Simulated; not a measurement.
# SiO2: a faulty run and its cure

Someone meant to compute SiO2 with PBE, plane waves and PAW and wrote this input.

```yaml
crystal:
  lattice:
    - [3.9755720963, 2.29529762, 2.6165425814]
    - [-3.9755720963, 2.29529762, 2.6165425814]
    - [0.0, -4.59059524, 2.6165425814]
  atoms:
    - { symbol: Si, position: [0.71567092, 0.28432908, 0.5] }
    - { symbol: Si, position: [0.5, 0.71567092, 0.28432908] }
    - { symbol: Si, position: [0.28432908, 0.5, 0.71567092] }
    - { symbol: O, position: [0.30948823, 0.69051177, 0.5] }
    - { symbol: O, position: [0.5, 0.30948823, 0.69051177] }
    - { symbol: O, position: [0.69051177, 0.5, 0.30948823] }
    - { symbol: O, position: [0.0, 0.333518335, 0.666481665] }
    - { symbol: O, position: [0.666481665, 0.0, 0.333518335] }
    - { symbol: O, position: [0.333518335, 0.666481665, 0.0] }
basis:
  ecutwfc: 420
kpoints:
  mp_grid: { grid: [6, 6, 6] }
hamiltonian:
  xc: pbe
scf:
  occupations: { method: gaussian, width: 0.02 }
  max_iter: 1
output:
  forces: true
  stress: true
  eigenvalues: true
```

Command:

```bash
dft run input.yaml --threads 2 --pin off --max-ram 5120MiB --backend cpu --events-out ev --progress --plain --runs-dir out
```

Output, shortened (HF is the Harris–Foulkes energy, dr2 the density residual in eV):

```text
Pseudopotential: Si, paw, valence charge 4, recommended cutoff 420 eV (normal)
Pseudopotential: O, paw, valence charge 6, recommended cutoff 420 eV (normal)
Crystal: 9 atoms, lattice volume = 143.258 Å³
Basis set: ecut = 420 eV, 2799 PW (Γ), exchange–correlation on 72×72×72 points (8 copies of the dense FFT grid, shifted against one another)
Bands: 33, of which v1, the nominal top of the filled ones, is band 24 counted from 1 (23 counted from 0)
Symmetry: 6 space group operations
Space group: R32 (ITA 155), of the structure as read, at distance tolerance 5.2e-5 Å
k-points: 32 of 216 (time reversal used)
Initial density: superposition of atomic densities, corrected by the library's trained network
SCF iter   1: HF=-5322.013260 eV  Δρ=2.09e-3  dr2=4.96e-3
Error: did not converge after 1 iterations: dr2 = 4.96e-3 (threshold 1.00e-7), under the density mixer `msr1`, which `scf.mixing.algorithm: auto` chose by the deck's other keys (type `scf.mixing.algorithm: msr1` to keep it); raise `scf.max_iter`, which need not help a stalled SCF …
```

Question: What is wrong, and how is it cured?

Answer: The fault is too few SCF iterations allowed. The limit came before the density residual met its threshold. The cure is a higher or no limit.

The change to the input:

```diff
 scf:
-  max_iter: 1
```

Result of the mended run: a pressure of 4.06 GPa, a largest force of 0.421 eV/Å, a gap on the mesh of 5.72 eV.

Time of the mended run: 4.5 s on 2 threads of Intel(R) Xeon(R) 6975P-C (Granite Rapids), with other jobs on the host, peak memory 0.46 GiB.

This form isn't the usual stable structure of the compound.